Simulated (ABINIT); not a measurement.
# Au (Fm-3m) in ABINIT: settings compared

The runs below take Au through equation of state, band structure, with PW91, HLE16, SOGGA.

All numbers are computed with ABINIT 10.8.3 (patched build); they aren't measurements. Logs are shortened: lines on timing, memory, paths and dates and some standing lists are left out, and cuts for length are marked. The log counts tension as positive stress, the text compression.

## 1. The structure

Symmetry: Fm-3m, No. 225, cubic system. The conventional cell has a = 4.070 Å, b = 4.070 Å, c = 4.070 Å, α = 90.00°, β = 90.00°, γ = 90.00°. Around Au (site symmetry m-3m) lie 12 Au at 2.88 Å.

## 2. Equation of state, PW91

Input file run.abi:

```
# Datasets: one volume each
ndtset 7
getwfk -1
scalecart1 3*0.9795861087
scalecart2 3*0.9864848297
scalecart3 3*0.9932883884
scalecart4 3*1.0000000000
scalecart5 3*1.0066227096
scalecart6 3*1.0131594038
scalecart7 3*1.0196128224

# Pseudopotentials
pp_dirpath "./"
pseudos "Au.GGA_PBE-JTH.xml"

# Structure
acell 5.4384893002 5.4384893002 5.4384893002
rprim
     0.0000000000     0.7071067812     0.7071067812
     0.7071067812     0.0000000000     0.7071067812
     0.7071067812     0.7071067812     0.0000000000
ntypat 1
znucl 79
natom 1
typat 1
xred
     0.0000000000     0.0000000000     0.0000000000

# Plane-wave basis
ecut 25.0
pawecutdg 47.0

# k points
kptopt 1
ngkpt 11 11 11
nshiftk 1
shiftk 0.0 0.0 0.0

# Exchange and correlation
ixc -109134

# Bands and occupations
nband 10
occopt 3
tsmear 0.05 eV

# SCF cycle
nstep 100
tolvrs 1.0e-9

# Output
iomode 3
prtwf 1
prtden 0
prteig 0
prtebands 0
enunit 2
```

Potentials or basis: JTH PAW PBE v2.0.

Command:

```sh
> abinit run.abi > log 2>&1
```

run.abo:

```text
.Version 10.8.3 of ABINIT
 DATASET    1 : space group Fm -3 m (#225); Bravais cF (face-center cubic)
================================================================================
 Values of the parameters that define the memory need for DATASET  1.
     intxc =       0    ionmov =       0      iscf =      17    lmnmax =      18
     lnmax =       6     mgfft =      24  mpssoang =       3    mqgrid =    3001
     natom =       1  nloc_mem =       2    nspden =       1   nspinor =       1
    nsppol =       1      nsym =      48    n1xccc =       1    ntypat =       1
    occopt =       3   xclevel =       2
       mpw =         649          nfft =       13824          nkpt =          56
 PAW method is used; the additional fine FFT grid is defined by:
   mgfftf=        36    nfftf =     46656
================================================================================
================================================================================
[... 71 lines left out ...]
 DATASET    7 : space group Fm -3 m (#225); Bravais cF (face-center cubic)
================================================================================
 Values of the parameters that define the memory need for DATASET  7.
     intxc =       0    ionmov =       0      iscf =      17    lmnmax =      18
     lnmax =       6     mgfft =      27  mpssoang =       3    mqgrid =    3001
     natom =       1  nloc_mem =       2    nspden =       1   nspinor =       1
    nsppol =       1      nsym =      48    n1xccc =       1    ntypat =       1
    occopt =       3   xclevel =       2
       mpw =         736          nfft =       19683          nkpt =          56
 PAW method is used; the additional fine FFT grid is defined by:
   mgfftf=        36    nfftf =     46656
================================================================================
================================================================================

--------------------------------------------------------------------------------
------------- Echo of variables that govern the present computation ------------
--------------------------------------------------------------------------------
 -outvars: echo values of preprocessed input variables --------
            acell      5.4384893002E+00  5.4384893002E+00  5.4384893002E+00 Bohr
              amu      1.96966540E+02
             ecut      2.50000000E+01 Hartree
           enunit           2
           getwfk          -1
                       outvar_i_n : Printing only first  50 k-points.
              ixc     -109134
           jdtset        1    2    3    4    5    6    7
                       outvar_i_n : Printing only first  50 k-points.
         kptrlatt       11    0    0      0   11    0      0    0   11
          kptrlen1     5.86021543E+01
          kptrlen2     5.90148591E+01
          kptrlen3     5.94218710E+01
          kptrlen4     5.98233823E+01
          kptrlen5     6.02195752E+01
          kptrlen6     6.06106223E+01
          kptrlen7     6.09966877E+01
            natom           1
            nband          10
           ndtset           7
            ngfft1         24      24      24
            ngfft2         27      27      27
            ngfft3         27      27      27
            ngfft4         27      27      27
            ngfft5         27      27      27
            ngfft6         27      27      27
            ngfft7         27      27      27
          ngfftdg          36      36      36
             nkpt          56
            nstep         100
             nsym          48
           ntypat           1
                       prtocc : prtvol=0, do not print more k-points.
           occopt           3
        pawecutdg      4.70000000E+01 Hartree
         pawxcdev           0
           prtden           0
        prtebands           0
           prteig           0
            rprim1     0.0000000000E+00  6.9267198023E-01  6.9267198023E-01
                       6.9267198023E-01  0.0000000000E+00  6.9267198023E-01
                       6.9267198023E-01  6.9267198023E-01  0.0000000000E+00
            rprim2     0.0000000000E+00  6.9755011263E-01  6.9755011263E-01
                       6.9755011263E-01  0.0000000000E+00  6.9755011263E-01
                       6.9755011263E-01  6.9755011263E-01  0.0000000000E+00
            rprim3     0.0000000000E+00  7.0236095512E-01  7.0236095512E-01
                       7.0236095512E-01  0.0000000000E+00  7.0236095512E-01
                       7.0236095512E-01  7.0236095512E-01  0.0000000000E+00
            rprim4     0.0000000000E+00  7.0710678120E-01  7.0710678120E-01
                       7.0710678120E-01  0.0000000000E+00  7.0710678120E-01
                       7.0710678120E-01  7.0710678120E-01  0.0000000000E+00
            rprim5     0.0000000000E+00  7.1178974407E-01  7.1178974407E-01
                       7.1178974407E-01  0.0000000000E+00  7.1178974407E-01
                       7.1178974407E-01  7.1178974407E-01  0.0000000000E+00
            rprim6     0.0000000000E+00  7.1641188486E-01  7.1641188486E-01
                       7.1641188486E-01  0.0000000000E+00  7.1641188486E-01
                       7.1641188486E-01  7.1641188486E-01  0.0000000000E+00
            rprim7     0.0000000000E+00  7.2097514092E-01  7.2097514092E-01
                       7.2097514092E-01  0.0000000000E+00  7.2097514092E-01
                       7.2097514092E-01  7.2097514092E-01  0.0000000000E+00
          spgroup         225
           tolvrs      1.00000000E-09
           tsmear      1.83746611E-03 Hartree
            typat      1
           useylm           1
                       outvars : Printing only first  50 k-points.
            znucl       79.00000

================================================================================

 chkinp: Checking input parameters for consistency, jdtset=   1.

 chkinp: Checking input parameters for consistency, jdtset=   2.

 chkinp: Checking input parameters for consistency, jdtset=   3.

 chkinp: Checking input parameters for consistency, jdtset=   4.
[... 27 lines left out ...]
 getcut: wavevector=  0.0000  0.0000  0.0000  ngfft=  24  24  24
         ecut(hartree)=     25.000   => boxcut(ratio)=   2.00150

 Fine grid specifications (used for densities):

 getcut: wavevector=  0.0000  0.0000  0.0000  ngfft=  36  36  36
         ecut(hartree)=     47.000   => boxcut(ratio)=   2.18961

--- Pseudopotential description ------------------------------------------------
- pspini: atom type   1  psp file is ./Au.GGA_PBE-JTH.xml
 Pseudopotential format is: paw10
 basis_size (lnmax)=  6 (lmn_size= 18), orbitals=   0   0   1   1   2   2
 Spheres core radius: rc_sph= 2.50869560
 Shapefunction is SIN type: shapef(r)=[sin(pi*r/rshp)/(pi*r/rshp)]**2
 Radius for shape functions =  2.26305713
 Compensation charge density is not taken into account in XC energy/potential

   3.87212569E+02                                ecore*ucvol(ha*bohr**3)
--------------------------------------------------------------------------------

[... 7 lines left out ...]

     iter   Etot(hartree)      deltaE(h)  residm     nres2
 ETOT  1  -33.983772013440    -3.398E+01 6.879E-01 1.921E+01
 ETOT  2  -34.254745313911    -2.710E-01 5.886E-02 2.125E+01
 ETOT  3  -34.199084761758     5.566E-02 1.501E-02 4.976E+00
 ETOT  4  -34.191391850658     7.693E-03 5.307E-03 8.623E-02
 ETOT  5  -34.193884826268    -2.493E-03 2.047E-03 1.215E-02
 ETOT  6  -34.194035038918    -1.502E-04 1.618E-03 8.206E-03
 ETOT  7  -34.194055746452    -2.071E-05 1.273E-03 4.020E-03
 ETOT  8  -34.194042837809     1.291E-05 1.266E-03 6.435E-05
 ETOT  9  -34.194045206332    -2.369E-06 8.070E-04 2.070E-04
 ETOT 10  -34.194045171510     3.482E-08 8.331E-04 7.520E-05
 ETOT 11  -34.194045020300     1.512E-07 5.471E-04 9.223E-07
[... 1231 lines left out ...]
 Cartesian components of stress tensor (hartree/bohr^3)
  sigma(1 1)= -3.91045505E-05  sigma(3 2)=  0.00000000E+00
  sigma(2 2)= -3.91045505E-05  sigma(3 1)=  0.00000000E+00
  sigma(3 3)= -3.91045505E-05  sigma(2 1)=  0.00000000E+00

-Cartesian components of stress tensor (GPa)         [Pressure=  1.1505E+00 GPa]
- sigma(1 1)= -1.15049560E+00  sigma(3 2)=  0.00000000E+00
- sigma(2 2)= -1.15049560E+00  sigma(3 1)=  0.00000000E+00
- sigma(3 3)= -1.15049560E+00  sigma(2 1)=  0.00000000E+00

== END DATASET(S) ==============================================================
================================================================================

 -outvars: echo values of variables after computation  --------
            acell      5.4384893002E+00  5.4384893002E+00  5.4384893002E+00 Bohr
           etotal1    -3.4194045046E+01
           etotal2    -3.4195872491E+01
           etotal3    -3.4197286671E+01
           etotal4    -3.4198337263E+01
           etotal5    -3.4199068573E+01
           etotal6    -3.4199519693E+01
           etotal7    -3.4199723183E+01
            fcart1    -0.0000000000E+00 -0.0000000000E+00 -0.0000000000E+00
            fcart2    -0.0000000000E+00 -0.0000000000E+00 -0.0000000000E+00
            fcart3    -0.0000000000E+00 -0.0000000000E+00 -0.0000000000E+00
            fcart4    -0.0000000000E+00 -0.0000000000E+00 -0.0000000000E+00
            fcart5    -0.0000000000E+00 -0.0000000000E+00 -0.0000000000E+00
            fcart6    -0.0000000000E+00 -0.0000000000E+00 -0.0000000000E+00
            fcart7    -0.0000000000E+00 -0.0000000000E+00 -0.0000000000E+00
            rprim1     0.0000000000E+00  6.9267198023E-01  6.9267198023E-01
                       6.9267198023E-01  0.0000000000E+00  6.9267198023E-01
                       6.9267198023E-01  6.9267198023E-01  0.0000000000E+00
            rprim2     0.0000000000E+00  6.9755011263E-01  6.9755011263E-01
                       6.9755011263E-01  0.0000000000E+00  6.9755011263E-01
                       6.9755011263E-01  6.9755011263E-01  0.0000000000E+00
            rprim3     0.0000000000E+00  7.0236095512E-01  7.0236095512E-01
                       7.0236095512E-01  0.0000000000E+00  7.0236095512E-01
[... 9 lines left out ...]
                       7.1641188486E-01  7.1641188486E-01  0.0000000000E+00
            rprim7     0.0000000000E+00  7.2097514092E-01  7.2097514092E-01
                       7.2097514092E-01  0.0000000000E+00  7.2097514092E-01
                       7.2097514092E-01  7.2097514092E-01  0.0000000000E+00
           strten1    -9.0050717758E-04 -9.0050717758E-04 -9.0050717758E-04
                       0.0000000000E+00  0.0000000000E+00  0.0000000000E+00
           strten2    -7.0805257309E-04 -7.0805257309E-04 -7.0805257309E-04
                       0.0000000000E+00  0.0000000000E+00  0.0000000000E+00
           strten3    -5.3754709236E-04 -5.3754709236E-04 -5.3754709236E-04
                       0.0000000000E+00  0.0000000000E+00  0.0000000000E+00
           strten4    -3.8789528905E-04 -3.8789528905E-04 -3.8789528905E-04
                       0.0000000000E+00  0.0000000000E+00  0.0000000000E+00
           strten5    -2.5679290459E-04 -2.5679290459E-04 -2.5679290459E-04
                       0.0000000000E+00  0.0000000000E+00  0.0000000000E+00
           strten6    -1.4103709168E-04 -1.4103709168E-04 -1.4103709168E-04
                       0.0000000000E+00  0.0000000000E+00  0.0000000000E+00
           strten7    -3.9104550534E-05 -3.9104550534E-05 -3.9104550534E-05
                       0.0000000000E+00  0.0000000000E+00  0.0000000000E+00
 Calculation completed.
```

Run time: 2.3 min. Hardware: 1 thread of Arm Neoverse V1, shared host; peak memory 0.15 GiB.

What came out:

```yaml
Equilibrium_volume: "18.01 Å³/atom (rough: see the caveat)"
Bulk_modulus: 141 GPa (rough)
```

Energy against volume, from the lowest point:
```
volume (Å³/atom)  energy (meV/atom)
          15.843             154.51
          16.181             104.78
          16.518              66.30
          16.855              37.71
          17.192              17.81
          17.529               5.54
          17.866               0.00
```

Caveat: pressures at fixed basis lie under the slope of the energies; the minimum lies near or beyond the end of the volumes run; the PAW data sets were made with another functional, which shifts forces and pressure a little. Spin-orbit coupling is left out, which matters for the levels of Au.

## 3. Band structure, HLE16

Input file run.abi:

```
ndtset 2

pp_dirpath "./"
pseudos "Au.upf"

acell 5.4384893002 5.4384893002 5.4384893002
rprim
     0.0000000000     0.7071067812     0.7071067812
     0.7071067812     0.0000000000     0.7071067812
     0.7071067812     0.7071067812     0.0000000000
ntypat 1
znucl 79
natom 1
typat 1
xcart
     0.0000000000     0.0000000000     0.0000000000 Angstrom

ecut 38.0

ixc -545

occopt 3
tsmear 0.05 eV

nstep 100

iomode 3
prtwf 0
prteig 0
prtebands 0
prtden1 1
prtvha1 1
prtvclmb1 1
prtpot1 1
prtelf1 1

kptopt1 1
ngkpt1 11 11 11
nshiftk1 1
shiftk1 0.0 0.0 0.0
nband1 14
tolvrs1 1.0e-10

iscf2 -2
getden2 1
nband2 18
nbdbuf2 2
tolwfr2 1.0e-12
kptopt2 -9
ndivsm2 6
prteig2 1
kptbounds2
     0.0000000000     0.0000000000     0.0000000000
     0.5000000000     0.0000000000     0.5000000000
     0.5000000000     0.2500000000     0.7500000000
     0.3750000000     0.3750000000     0.7500000000
     0.0000000000     0.0000000000     0.0000000000
     0.5000000000     0.5000000000     0.5000000000
     0.6250000000     0.2500000000     0.6250000000
     0.5000000000     0.2500000000     0.7500000000
     0.5000000000     0.5000000000     0.5000000000
     0.3750000000     0.3750000000     0.7500000000
```

Potentials or basis: PseudoDojo NC SR PBE v0.4.1 standard.

Command:

```sh
> abinit run.abi > log 2>&1
```

It took 60 s on 1 thread of Arm Neoverse V1, shared host; peak memory 0.12 GiB.

The run converged. Its results:

```yaml
Free_energy: -4214.4152 eV
Pressure: -15.4 GPa
Band_gap_on_the_k_mesh: none (metal or under the smearing width)
Valence_electrons_inside_the_program's_atomic_spheres: Au 15.95 (radii [1.0584] Å)
```

Levels at the corners of the path, in eV from the Fermi level:
```
point  band 6  band 7  band 8  band 9  band 10  band 11  band 12  band 13
    Γ   -5.44   -5.44   -5.44   -4.09    -4.09    15.04    19.20    19.20
    X   -7.29   -3.05   -2.70   -2.70     1.52     5.76    10.65    10.65
    W   -5.74   -5.74   -4.13   -2.70     4.97     6.51     6.51     9.45
    K   -6.33   -4.47   -3.79   -3.10     4.14     4.78     7.46    13.12
    Γ   -5.44   -5.44   -5.44   -4.09    -4.09    15.04    19.20    19.20
    L   -5.46   -5.46   -3.00   -3.00    -0.43     2.82    14.59    17.77
    U   -6.33   -4.47   -3.79   -3.10     4.14     4.78     7.46    13.12
    W   -5.74   -5.74   -4.13   -2.70     4.97     6.51     6.51     9.45
    L   -5.46   -5.46   -3.00   -3.00    -0.43     2.82    14.59    17.77
    K   -6.33   -4.47   -3.79   -3.10     4.14     4.78     7.46    13.12
```

Caveat: the potentials were made for a functional far from this one; so large a pressure means that the cell lies far from this level's equilibrium, or that cutoff or potentials fall short; the potentials were made for another functional, which shifts forces and pressure; spin-orbit coupling is left out, which moves the levels of the heavy elements.

## 4. Band structure, SOGGA

run.abi: that of step 3 with these lines changed.

```diff
@@ -1,7 +1,10 @@
+# Datasets: ground state, then fixed potential
 ndtset 2
 
+# Pseudopotentials
 pp_dirpath "./"
-pseudos "Au.upf"
+pseudos "Au.GGA_PBE-JTH.xml"
 
-acell 5.4384893002 5.4384893002 5.4384893002
+# Structure
+acell 2.8779245994 2.8779245994 2.8779245994 Angstrom
 rprim
@@ -14,9 +17,13 @@
 typat 1
-xcart
-     0.0000000000     0.0000000000     0.0000000000 Angstrom
+xred
+     0.0000000000     0.0000000000     0.0000000000
 
-ecut 38.0
+# Plane-wave basis
+ecut 25.0
+pawecutdg 47.0
 
-ixc -545
+# Exchange and correlation
+ixc -150130
 
+# Bands and occupations
 occopt 3
@@ -24,4 +31,6 @@
 
+# SCF cycle
 nstep 100
 
+# Output
 iomode 3
@@ -30,8 +39,6 @@
 prtebands 0
+enunit 1
 prtden1 1
-prtvha1 1
-prtvclmb1 1
-prtpot1 1
-prtelf1 1
 
+# Dataset 1
 kptopt1 1
@@ -40,8 +47,9 @@
 shiftk1 0.0 0.0 0.0
-nband1 14
-tolvrs1 1.0e-10
+nband1 10
+tolvrs1 1.0e-9
 
+# Dataset 2: bands along G-X-W-K-G-L-U-W-L-K
 iscf2 -2
 getden2 1
-nband2 18
+nband2 14
 nbdbuf2 2
@@ -49,3 +57,3 @@
 kptopt2 -9
-ndivsm2 6
+ndivsm2 5
 prteig2 1
```

Potentials or basis: JTH PAW PBE v2.0.

Command:

```sh
> abinit run.abi > log 2>&1
```

Run time: 64 s. Hardware: 1 thread of Arm Neoverse V1, shared host; peak memory 0.12 GiB.

It converged, with:

* Free energy: -929.4853 eV
* Pressure: -0.5 GPa
* Band gap on the k mesh: none (metal or under the smearing width)
* Valence electrons inside the program's atomic spheres: Au 9.49 (radii [1.3275] Å)

Levels at the corners of the path, in eV from the Fermi level:
| point | band 3 | band 4 | band 5 | band 6 | band 7 | band 8 |
| --- | --- | --- | --- | --- | --- | --- |
| Γ | -4.70 | -4.70 | -3.13 | -3.13 | 15.09 | 19.10 |
| X | -1.95 | -1.58 | -1.58 | 0.91 | 5.88 | 10.15 |
| W | -5.20 | -3.30 | -1.57 | 4.84 | 6.31 | 6.31 |
| K | -3.86 | -2.84 | -2.03 | 3.92 | 4.66 | 7.45 |
| Γ | -4.70 | -4.70 | -3.13 | -3.13 | 15.09 | 19.10 |
| L | -4.74 | -1.90 | -1.90 | -1.13 | 3.15 | 14.39 |
| U | -3.86 | -2.84 | -2.03 | 3.92 | 4.66 | 7.45 |
| W | -5.20 | -3.30 | -1.57 | 4.84 | 6.31 | 6.31 |
| L | -4.74 | -1.90 | -1.90 | -1.13 | 3.15 | 14.39 |
| K | -3.86 | -2.84 | -2.03 | 3.92 | 4.66 | 7.45 |

Caveat: the PAW data sets were made with another functional, which shifts forces and pressure a little; spin-orbit coupling is left out, which moves the levels of the heavy elements.

## 5. Summary

```csv
task,level,potentials or basis,cutoff (eV),fine-grid cutoff,gap on the mesh (eV),pressure (GPa)
equation of state,PW91,JTH PAW PBE v2.0,680,1278.94 eV,-,-
band structure,HLE16,PseudoDojo NC SR PBE v0.4.1 standard,1034,-,none,-15.4
band structure,SOGGA,JTH PAW PBE v2.0,680,1278.94 eV,none,-0.5
```

Alike in all rows: no spin polarisation; cell as given; k mesh 11 × 11 × 11; smearing fermi-dirac 0.05 eV.

Caveats: the PAW data sets were made with another functional, which shifts forces and pressure a little (some runs); spin-orbit coupling is left out, which moves the levels of the heavy elements (some runs); pressures at fixed basis lie under the slope of the energies (some runs); the minimum lies near or beyond the end of the volumes run (some runs); the potentials were made for a functional far from this one (some runs); so large a pressure means that the cell lies far from this level's equilibrium, or that cutoff or potentials fall short (some runs); the potentials were made for another functional, which shifts forces and pressure (some runs).

Absolute energies hang on the potentials; compare differences alone.
